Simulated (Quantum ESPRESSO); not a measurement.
# CdO2 (P-3m1) in Quantum ESPRESSO: equation of state

How stiff is CdO2 in PBEsol, and what volume does it want? The cell is scaled to several volumes.

All numbers are computed with Quantum ESPRESSO 7.5; they aren't measurements. Logs are shortened: lines on timing, memory, paths and dates and some standing lists are left out, and cuts for length are marked.

## 1. The structure

The structure is trigonal, space group P-3m1 (No. 164). Conventional cell: a = 3.476 Å, b = 3.476 Å, c = 4.148 Å, α = 90.00°, β = 90.00°, γ = 120.00°. Cd (site symmetry -3m) has 6 O at 2.25 Å as nearest neighbours. Around O (site symmetry 3m) lie 3 Cd at 2.25 Å.

The cell comes from a database or a generator and needn't be the stable form of this composition.

## 2. Single point, PBEsol, 13.60 Å³/atom

pw.in reads:

```
&CONTROL
  calculation = 'scf'
  prefix = 'pwscf'
  outdir = './tmp'
  pseudo_dir = './pseudo'
  tprnfor = .true.
  tstress = .true.
  disk_io = 'nowf'
/
&SYSTEM
  ibrav = 0
  nat = 3
  ntyp = 2
  ecutwfc = 45
  ecutrho = 360
  nbnd = 19
  occupations = 'smearing'
  smearing = 'fd'
  degauss = 0.00367493
/
&ELECTRONS
  conv_thr = 6d-10
  electron_maxstep = 120
  mixing_beta = 0.5
/
ATOMIC_SPECIES
Cd   112.4140 cd_pbesol_v1.uspp.F.UPF
O     15.9990 o_pbesol_v1.2.uspp.F.UPF
CELL_PARAMETERS angstrom
   3.4052662036    0.0000000000    0.0000000000
  -1.7026331018    2.9490470388    0.0000000000
   0.0000000000    0.0000000000    4.0633976275
ATOMIC_POSITIONS crystal
Cd     0.0000000000    0.0000000000    0.0000000000
O      0.3333333333    0.6666666667    0.2442190000
O      0.6666666667    0.3333333333    0.7557810000
K_POINTS automatic
9 9 7 0 0 0
```

Potentials or basis: GBRV 1.5 PBEsol.

On the command line:

```sh
$ OMP_NUM_THREADS=1 mpirun -n 2 pw.x -nk 2 -in pw.in > pw.out
```

pw.out:

```text
This program is part of the open-source Quantum ESPRESSO suite
     for quantum simulation of materials; please cite
         "P. Giannozzi et al., J. Phys.:Condens. Matter 21 395502 (2009);
         "P. Giannozzi et al., J. Phys.:Condens. Matter 29 465901 (2017);
         "P. Giannozzi et al., J. Chem. Phys. 152 154105 (2020);
     in publications or presentations arising from this work. More details at

     Message from routine setup:
     using ibrav=0 with symmetry is DISCOURAGED, use correct ibrav instead

     K-points division:     npool     =       2
     Subspace diagonalization in iterative solution of the eigenvalue problem:
     a serial algorithm will be used

     G-vector sticks info
     --------------------
     sticks:   dense  smooth     PW     G-vecs:    dense   smooth      PW
     Sum        1039     511    163                31841    11235    1897

     Using Slab Decomposition

     bravais-lattice index     =            0
     lattice parameter (alat)  =       6.4350  a.u.
     unit-cell volume          =     275.3713 (a.u.)^3
     number of atoms/cell      =            3
     number of atomic types    =            2
     number of electrons       =        24.00
     number of Kohn-Sham states=           19
     kinetic-energy cutoff     =      45.0000  Ry
     charge density cutoff     =     360.0000  Ry
     scf convergence threshold =      6.0E-10
     mixing beta               =       0.5000
     number of iterations used =            8  plain     mixing
     Exchange-correlation= SLA  PW   PSX  PSC
                           (   1   4  10   8   0   0   0)

     celldm(1)=   6.435021  celldm(2)=   0.000000  celldm(3)=   0.000000
     celldm(4)=   0.000000  celldm(5)=   0.000000  celldm(6)=   0.000000

     crystal axes: (cart. coord. in units of alat)
               a(1) = (   1.000000   0.000000   0.000000 )
               a(2) = (  -0.500000   0.866025   0.000000 )
               a(3) = (   0.000000   0.000000   1.193269 )

     reciprocal axes: (cart. coord. in units 2 pi/alat)
               b(1) = (  1.000000  0.577350 -0.000000 )
               b(2) = (  0.000000  1.154701  0.000000 )
               b(3) = (  0.000000 -0.000000  0.838034 )

     PseudoPot. # 1 for Cd read from file:
     cd_pbesol_v1.uspp.F.UPF
     Pseudo is Ultrasoft + core correction, Zval = 12.0
     Generated by new atomic code, or converted to UPF format
     Using radial grid of  889 points,  6 beta functions with:
                l(1) =   0
                l(2) =   0
                l(3) =   1
                l(4) =   1
                l(5) =   2
                l(6) =   2
     Q(r) pseudized with  6 coefficients,  rinner =    1.000   1.000   1.000
                                                       1.000   1.000

     PseudoPot. # 2 for O  read from file:
     o_pbesol_v1.2.uspp.F.UPF
     Pseudo is Ultrasoft + core correction, Zval =  6.0
     Generated by new atomic code, or converted to UPF format
     Using radial grid of  737 points,  5 beta functions with:
                l(1) =   0
                l(2) =   0
                l(3) =   1
                l(4) =   1
                l(5) =   2
     Q(r) pseudized with  8 coefficients,  rinner =    0.900   0.900   0.900
                                                       0.900   0.900

     atomic species   valence    mass     pseudopotential
     Cd               12.00   112.41400     Cd( 1.00)
     O                 6.00    15.99900     O ( 1.00)

     12 Sym. Ops., with inversion, found

   Cartesian axes

     site n.     atom                  positions (alat units)
         1        Cd     tau(   1) = (   0.0000000   0.0000000   0.0000000  )
         2        O      tau(   2) = (  -0.0000000   0.5773503   0.2914189  )
         3        O      tau(   3) = (   0.5000000   0.2886751   0.9018498  )

     number of k points=    69  Fermi-Dirac smearing, width (Ry)=  0.0037
                       cart. coord. in units 2pi/alat
        k(    1) = (   0.0000000   0.0000000   0.0000000), wk =   0.0035273
        k(    2) = (   0.0000000   0.0000000   0.1197192), wk =   0.0070547
        k(    3) = (   0.0000000   0.0000000   0.2394383), wk =   0.0070547
        k(    4) = (   0.0000000   0.0000000   0.3591575), wk =   0.0070547
        k(    5) = (   0.0000000   0.1283001   0.0000000), wk =   0.0211640
        k(    6) = (   0.0000000   0.1283001   0.1197192), wk =   0.0211640
[... 61 lines left out ...]
        k(   68) = (  -0.2222222   0.5132002  -0.2394383), wk =   0.0423280
        k(   69) = (  -0.2222222   0.5132002  -0.3591575), wk =   0.0423280

     Dense  grid:    31841 G-vectors     FFT dimensions: (  40,  40,  48)

     Smooth grid:    11235 G-vectors     FFT dimensions: (  27,  27,  36)

     Check: negative core charge=   -0.000001

     Initial potential from superposition of free atoms

     starting charge      23.5000, renormalised to      24.0000

     negative rho (up, down):  2.186E-02 0.000E+00
     Starting wfcs are   17 randomized atomic wfcs +    2 random wfcs

     Self-consistent Calculation

     iteration #  1     ecut=    45.00 Ry     beta= 0.50
     Davidson diagonalization with overlap
     ethr =  1.00E-02,  avg # of iterations =  5.2

     negative rho (up, down):  2.106E-02 0.000E+00

     total energy              =    -178.49367410 Ry
     estimated scf accuracy    <       0.30127750 Ry

     iteration #  2     ecut=    45.00 Ry     beta= 0.50
     Davidson diagonalization with overlap
     ethr =  1.26E-03,  avg # of iterations =  2.1

     negative rho (up, down):  2.172E-02 0.000E+00

     total energy              =    -178.59994904 Ry
     estimated scf accuracy    <       0.24505977 Ry

     iteration #  3     ecut=    45.00 Ry     beta= 0.50
     Davidson diagonalization with overlap
     ethr =  1.02E-03,  avg # of iterations =  1.2

     negative rho (up, down):  2.197E-02 0.000E+00

     total energy              =    -178.63264945 Ry
     estimated scf accuracy    <       0.00516973 Ry

     iteration #  4     ecut=    45.00 Ry     beta= 0.50
     Davidson diagonalization with overlap
     ethr =  2.15E-05,  avg # of iterations =  3.2

     negative rho (up, down):  2.206E-02 0.000E+00

     total energy              =    -178.63392318 Ry
[... 27 lines left out ...]
     estimated scf accuracy    <       0.00000029 Ry

     iteration #  8     ecut=    45.00 Ry     beta= 0.50
     Davidson diagonalization with overlap
     ethr =  1.21E-09,  avg # of iterations =  2.8

     negative rho (up, down):  2.210E-02 0.000E+00

     total energy              =    -178.63398522 Ry
     estimated scf accuracy    <       0.00000016 Ry

     iteration #  9     ecut=    45.00 Ry     beta= 0.50
     Davidson diagonalization with overlap
     ethr =  6.84E-10,  avg # of iterations =  2.0

     negative rho (up, down):  2.210E-02 0.000E+00

     total energy              =    -178.63398527 Ry
     estimated scf accuracy    <          2.9E-09 Ry

     iteration # 10     ecut=    45.00 Ry     beta= 0.50
     Davidson diagonalization with overlap
     ethr =  1.19E-11,  avg # of iterations =  4.5

     negative rho (up, down):  2.210E-02 0.000E+00

     total energy              =    -178.63398527 Ry
     estimated scf accuracy    <          7.3E-10 Ry

     iteration # 11     ecut=    45.00 Ry     beta= 0.50
     Davidson diagonalization with overlap
     ethr =  3.06E-12,  avg # of iterations =  2.1

     negative rho (up, down):  2.210E-02 0.000E+00

     End of self-consistent calculation

          k = 0.0000 0.0000 0.0000 (  1385 PWs)   bands (ev):

   -11.8576 -10.1902  -1.9616  -1.9616  -1.5463  -0.8127  -0.8127   3.3081
     4.4908   4.4908   5.5854   5.5953   5.5953   9.0587  14.0274  19.4745
    19.4745  20.6861  24.3956

          k = 0.0000 0.0000 0.1197 (  1385 PWs)   bands (ev):

   -11.7989 -10.2661  -1.9577  -1.9577  -1.4806  -0.8175  -0.8175   3.3252
     4.4367   4.4367   5.2598   5.6605   5.6605   9.4522  13.9031  19.4957
    19.4957  20.6770  24.4828

          k = 0.0000 0.0000 0.2394 (  1396 PWs)   bands (ev):

   -11.6413 -10.4619  -1.9490  -1.9490  -1.3265  -0.8279  -0.8279   3.4011
     4.3311   4.3311   4.6065   5.7908   5.7908  10.3193  13.4486  19.5605
    19.5605  21.0217  24.0927

          k = 0.0000 0.0000 0.3592 (  1402 PWs)   bands (ev):

   -11.4639 -10.6695  -1.9422  -1.9422  -1.1952  -0.8360  -0.8360   3.6004
     4.0064   4.2573   4.2573   5.8844   5.8844  11.2355  12.7360  19.6345
    19.6345  21.7993  23.4555

          k = 0.0000 0.1283 0.0000 (  1402 PWs)   bands (ev):

   -11.7791 -10.2455  -1.8917  -1.8273  -1.4784  -0.8487  -0.8283   3.2199
     4.0698   4.3269   5.2959   5.6510   5.7166   9.5998  14.4347  18.5286
    19.6868  20.5924  23.5135

          k = 0.0000 0.1283 0.1197 (  1390 PWs)   bands (ev):

   -11.7239 -10.3128  -1.8968  -1.8405  -1.4081  -0.8572  -0.8303   3.1830
     4.0225   4.4243   5.3647   5.5287   5.5494   9.9177  14.2716  18.5530
    19.7732  20.4809  23.6938

          k = 0.0000 0.1283 0.2394 (  1392 PWs)   bands (ev):

   -11.5735 -10.4917  -1.8929  -1.8539  -1.2695  -0.8691  -0.8405   3.1587
     4.0235   4.3980   4.8494   5.5931   5.6551  10.6507  13.7372  18.7148
    19.8482  20.6506  23.5625

          k = 0.0000 0.1283 0.3592 (  1388 PWs)   bands (ev):

   -11.4014 -10.6871  -1.8828  -1.8600  -1.1611  -0.8751  -0.8513   3.1901
     3.9816   4.2798   4.5450   5.6632   5.7376  11.4654  12.9865  18.9211
    19.8491  21.0933  23.4340

          k = 0.0000 0.2566 0.0000 (  1404 PWs)   bands (ev):

   -11.5671 -10.3878  -1.7198  -1.5281  -1.2767  -0.9217  -0.8425   2.7864
     3.5859   3.9059   4.7580   5.6899   5.7857  10.7995  15.4564  17.0323
    20.1877  20.3129  21.6858

          k = 0.0000 0.2566 0.1197 (  1408 PWs)   bands (ev):

   -11.5258 -10.4282  -1.7363  -1.6071  -1.1923  -0.9402  -0.8400   2.6305
     3.8503   4.0658   4.8937   5.3908   5.6131  10.9811  15.1601  17.1500
    19.8780  20.3051  22.5382

          k = 0.0000 0.2566 0.2394 (  1400 PWs)   bands (ev):

   -11.4005 -10.5599  -1.7440  -1.6579  -1.1271  -0.9333  -0.8481   2.5424
     4.1922   4.1952   4.5289   5.3422   5.4939  11.4489  14.3885  17.4670
    19.8255  20.3420  23.1145

          k = 0.0000 0.2566 0.3592 (  1404 PWs)   bands (ev):

   -11.2453 -10.7239  -1.7376  -1.6641  -1.1145  -0.8977  -0.8604   2.5565
     4.0184   4.1543   4.5815   5.3023   5.5533  12.0506  13.5349  17.7911
    20.0207  20.2506  23.5931
[... 297 lines left out ...]
   -11.2242 -10.6614  -1.6003  -1.4207  -1.1208  -0.8872  -0.7989   2.4171
     3.0889   3.8574   4.5098   5.3529   5.9455  12.1217  14.8658  16.8710
    19.0777  20.5207  22.8784

          k =-0.1111 0.3208-0.3592 (  1405 PWs)   bands (ev):

   -11.0948 -10.7841  -1.6142  -1.4940  -1.0934  -0.9007  -0.7756   2.3546
     3.2181   3.9179   4.7383   5.0457   5.8771  12.5777  13.9227  17.2810
    19.2631  20.4102  22.9780

          k =-0.1111 0.4491-0.1197 (  1402 PWs)   bands (ev):

   -11.0727 -10.7187  -1.4988  -1.3842  -0.9474  -0.7269  -0.6078   1.9078
     2.8487   3.4783   4.1076   5.5878   5.8065  12.8420  15.4262  16.9729
    18.5771  20.6939  21.7344

          k =-0.1111 0.4491-0.2394 (  1403 PWs)   bands (ev):

   -10.9858 -10.7888  -1.5395  -1.4281  -0.9117  -0.7054  -0.6058   2.0360
     2.5227   3.4249   4.3840   5.4238   5.9695  13.0050  15.0107  16.4922
    18.7710  20.4824  22.6952

          k =-0.1111 0.4491-0.3592 (  1411 PWs)   bands (ev):

   -10.9131 -10.8441  -1.5775  -1.4864  -0.8768  -0.6831  -0.6398   2.1332
     2.4037   3.4610   4.5404   5.3715   5.9020  13.2544  14.2328  16.8087
    18.9646  20.2046  22.5258

          k =-0.2222 0.5132-0.1197 (  1410 PWs)   bands (ev):

   -10.9359 -10.7895  -1.3900  -1.2771  -0.9118  -0.7224  -0.6389   1.4526
     3.0510   3.5842   4.1975   5.1598   5.5260  13.3717  15.8428  17.2887
    17.6841  21.0475  21.7047

          k =-0.2222 0.5132-0.2394 (  1406 PWs)   bands (ev):

   -10.8922 -10.8148  -1.4246  -1.3095  -0.8859  -0.6976  -0.6190   1.6881
     2.6895   3.2799   4.0896   5.3752   5.8847  13.5221  15.5680  16.5183
    18.0460  20.4280  21.7615

          k =-0.2222 0.5132-0.3592 (  1400 PWs)   bands (ev):

   -10.8540 -10.8374  -1.4410  -1.3533  -0.8598  -0.6859  -0.6075   1.9519
     2.4805   3.0912   3.8211   5.6927   6.0070  13.7663  14.7406  16.8810
    18.4184  19.7479  21.1905

     the Fermi energy is     5.6195 ev

!    total energy              =    -178.63398527 Ry
     estimated scf accuracy    <          5.9E-12 Ry
     smearing contrib. (-TS)   =      -0.00264801 Ry
     internal energy E=F+TS    =    -178.63133726 Ry

     The total energy is F=E-TS. E is the sum of the following terms:
     one-electron contribution =     -44.21486763 Ry
     hartree contribution      =      40.99674582 Ry
     xc contribution           =     -53.02418845 Ry
     ewald contribution        =    -122.38902700 Ry

     convergence has been achieved in  11 iterations

     negative rho (up, down):  2.210E-02 0.000E+00

     Forces acting on atoms (cartesian axes, Ry/au):

     atom    1 type  1   force =     0.00000000    0.00000000    0.00000000
     atom    2 type  2   force =     0.00000000    0.00000000    0.00247686
     atom    3 type  2   force =     0.00000000    0.00000000   -0.00247686

     Total force =     0.003503     Total SCF correction =     0.000001

     Computing stress (Cartesian axis) and pressure

     negative rho (up, down):  2.210E-02 0.000E+00
          total   stress  (Ry/bohr**3)                   (kbar)     P=      -53.79
  -0.00033978   0.00000000   0.00000000          -49.98        0.00        0.00
   0.00000000  -0.00033978  -0.00000000            0.00      -49.98       -0.00
   0.00000000   0.00000000  -0.00041745            0.00        0.00      -61.41

=------------------------------------------------------------------------------=
   JOB DONE.
=------------------------------------------------------------------------------=
```

Wall time 20 s (2 MPI ranks of Arm Neoverse V2, shared host); peak memory 0.28 GiB.

What came out:

| Item | Value |
| --- | --- |
| Free energy | -2430.4392 eV |
| Pressure | -5.4 GPa |
| Largest force | 0.064 eV/Å |
| Band gap on the k mesh | none (metal or under the smearing width) |

## 3. Single point, PBEsol, 13.89 Å³/atom

Edit pw.in of step 2 so:

```diff
@@ -29,5 +29,5 @@
 CELL_PARAMETERS angstrom
-   3.4052662036    0.0000000000    0.0000000000
-  -1.7026331018    2.9490470388    0.0000000000
-   0.0000000000    0.0000000000    4.0633976275
+   3.4292477416    0.0000000000    0.0000000000
+  -1.7146238708    2.9698156600    0.0000000000
+   0.0000000000    0.0000000000    4.0920140466
 ATOMIC_POSITIONS crystal
```

Potentials or basis: GBRV 1.5 PBEsol.

On the command line:

```sh
$ OMP_NUM_THREADS=1 mpirun -n 2 pw.x -nk 2 -in pw.in > pw.out
```

It took 20 s on 2 MPI ranks of Arm Neoverse V2, shared host; peak memory 0.28 GiB.

It converged, with:

- Free energy: -2430.4057 eV
- Pressure: -7.2 GPa
- Largest force: 0.058 eV/Å
- Band gap on the k mesh: none (metal or under the smearing width)

## 4. Single point, PBEsol, 14.18 Å³/atom

Edit pw.in of step 3 so:

```diff
@@ -29,5 +29,5 @@
 CELL_PARAMETERS angstrom
-   3.4292477416    0.0000000000    0.0000000000
-  -1.7146238708    2.9698156600    0.0000000000
-   0.0000000000    0.0000000000    4.0920140466
+   3.4528984734    0.0000000000    0.0000000000
+  -1.7264492367    2.9902977946    0.0000000000
+   0.0000000000    0.0000000000    4.1202357249
 ATOMIC_POSITIONS crystal
```

On the command line:

```sh
$ OMP_NUM_THREADS=1 mpirun -n 2 pw.x -nk 2 -in pw.in > pw.out
```

Run time: 19 s. Hardware: 2 MPI ranks of Arm Neoverse V2, shared host; peak memory 0.28 GiB.

Results (log left out):

```
Free energy            : -2430.3631 eV
Pressure               : -8.7 GPa
Largest force          : 0.170 eV/Å
Band gap on the k mesh : none (metal or under the smearing width)
```

## 5. Single point, PBEsol, 14.47 Å³/atom

Edit pw.in of step 4 so:

```diff
@@ -29,5 +29,5 @@
 CELL_PARAMETERS angstrom
-   3.4528984734    0.0000000000    0.0000000000
-  -1.7264492367    2.9902977946    0.0000000000
-   0.0000000000    0.0000000000    4.1202357249
+   3.4762295762    0.0000000000    0.0000000000
+  -1.7381147881    3.0105031223    0.0000000000
+   0.0000000000    0.0000000000    4.1480760000
 ATOMIC_POSITIONS crystal
```

On the command line:

```sh
$ OMP_NUM_THREADS=1 mpirun -n 2 pw.x -nk 2 -in pw.in > pw.out
```

It took 19 s on 2 MPI ranks of Arm Neoverse V2, shared host; peak memory 0.28 GiB.

The run converged. Its results:

```yaml
Free_energy: -2430.3127 eV
Pressure: -10.1 GPa
Largest_force: 0.273 eV/Å
Band_gap_on_the_k_mesh: none (metal or under the smearing width)
```

## 6. Single point, PBEsol, 14.76 Å³/atom

Edit pw.in of step 5 so:

```diff
@@ -29,5 +29,5 @@
 CELL_PARAMETERS angstrom
-   3.4762295762    0.0000000000    0.0000000000
-  -1.7381147881    3.0105031223    0.0000000000
-   0.0000000000    0.0000000000    4.1480760000
+   3.4992516350    0.0000000000    0.0000000000
+  -1.7496258175    3.0304408101    0.0000000000
+   0.0000000000    0.0000000000    4.1755475026
 ATOMIC_POSITIONS crystal
```

Potentials or basis: GBRV 1.5 PBEsol.

On the command line:

```sh
$ OMP_NUM_THREADS=1 mpirun -n 2 pw.x -nk 2 -in pw.in > pw.out
```

Run time: 19 s. Hardware: 2 MPI ranks of Arm Neoverse V2, shared host; peak memory 0.28 GiB.

Results (log left out):

| Quantity | Value |
| --- | --- |
| Free energy | -2430.2555 eV |
| Pressure | -11.2 GPa |
| Largest force | 0.368 eV/Å |
| Band gap on the k mesh | none (metal or under the smearing width) |

## 7. Single point, PBEsol, 15.05 Å³/atom

Edit pw.in of step 6 so:

```diff
@@ -29,5 +29,5 @@
 CELL_PARAMETERS angstrom
-   3.4992516350    0.0000000000    0.0000000000
-  -1.7496258175    3.0304408101    0.0000000000
-   0.0000000000    0.0000000000    4.1755475026
+   3.5219746850    0.0000000000    0.0000000000
+  -1.7609873425    3.0501195486    0.0000000000
+   0.0000000000    0.0000000000    4.2026622072
 ATOMIC_POSITIONS crystal
```

On the command line:

```sh
$ OMP_NUM_THREADS=1 mpirun -n 2 pw.x -nk 2 -in pw.in > pw.out
```

It took 19 s on 2 MPI ranks of Arm Neoverse V2, shared host; peak memory 0.3 GiB.

Results (log left out):

- Free energy: -2430.1924 eV
- Pressure: -12.2 GPa
- Largest force: 0.456 eV/Å
- Band gap on the k mesh: none (metal or under the smearing width)

## 8. Single point, PBEsol, 15.34 Å³/atom

Edit pw.in of step 7 so:

```diff
@@ -29,5 +29,5 @@
 CELL_PARAMETERS angstrom
-   3.5219746850    0.0000000000    0.0000000000
-  -1.7609873425    3.0501195486    0.0000000000
-   0.0000000000    0.0000000000    4.2026622072
+   3.5444082496    0.0000000000    0.0000000000
+  -1.7722041248    3.0695475854    0.0000000000
+   0.0000000000    0.0000000000    4.2294314780
 ATOMIC_POSITIONS crystal
```

On the command line:

```sh
$ OMP_NUM_THREADS=1 mpirun -n 2 pw.x -nk 2 -in pw.in > pw.out
```

Wall time 19 s (2 MPI ranks of Arm Neoverse V2, shared host); peak memory 0.3 GiB.

Results (log left out):

| Property | Result |
| --- | --- |
| Free energy | -2430.1243 eV |
| Pressure | -13.1 GPa |
| Largest force | 0.537 eV/Å |
| Band gap on the k mesh | none (metal or under the smearing width) |

## 9. Equation of state, PBEsol

Potentials or basis: GBRV 1.5 PBEsol.

No new run: the results of the series are fitted here.

Results:

```yaml
Equilibrium_volume: "12.93 Å³/atom (rough: see the caveat)"
Bulk_modulus_at_fixed_shape_and_positions: 118 GPa (rough)
```

Energy against volume, from the lowest point:
```
volume (Å³/atom)  energy (meV/atom)
          13.602               0.00
          13.891              11.17
          14.181              25.35
          14.470              42.16
          14.760              61.22
          15.049              82.25
          15.338             104.97
```

Caveat: the minimum lies near or beyond the end of the volumes run; the cell was scaled at fixed shape and fractional positions, which overstates the stiffness of a crystal with free parameters, most of all of layers and chains.
